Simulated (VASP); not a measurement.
Here is a VASP 6.6.1 calculation.

The input INCAR:

```
PREC = Accurate
ENCUT = 520
EDIFF = 1E-6
ISMEAR = 0
SIGMA = 0.1
LREAL = False
LASPH = True
NELM = 100
ALGO = Normal
ISIF = 2
LWAVE = False
LCHARG = True
GGA = PS
LELF = True
LVHAR = True
NBANDS = 29
```

The input KPOINTS:

```
regular mesh
0
Gamma
  8 8 8
```

The input POSCAR:

```
KBiO3
1.0
    4.2026920337      0.0000000000      0.0000000000
    0.0000000000      4.2026920337      0.0000000000
    0.0000000000      0.0000000000      4.2026920337
K Bi O
1 1 3
Direct
    0.5000000000      0.5000000000      0.5000000000
    0.0000000000      0.0000000000      0.0000000000
    0.0000000000      0.5000000000      0.0000000000
    0.5000000000      0.0000000000      0.0000000000
    0.0000000000      0.0000000000      0.5000000000
```

Potentials or basis: VASP PAW PBE potentials, release 64 (K_sv, Bi_d, O).

Command:

```console
$ cat potpaw_PBE.64/K_sv/POTCAR potpaw_PBE.64/Bi_d/POTCAR potpaw_PBE.64/O/POTCAR > POTCAR
$ mpirun -np 1 vasp_std > vasp.out
```

Q: Predict the pressure.

A: 0.4 GPa.

Q: What does it give for the band gap on the k mesh?

A: None (metal or under the smearing width).

Caveat: the PAW data sets were made with another functional, which shifts forces and pressure a little; spin-orbit coupling is left out, which moves the levels of the heavy elements.

Run time: the PBEsol single point behind this (5 atoms in its input) took 28 s on one MPI rank of Intel Xeon 6975P-C (Granite Rapids). The host was shared with other jobs, which can slow a run.
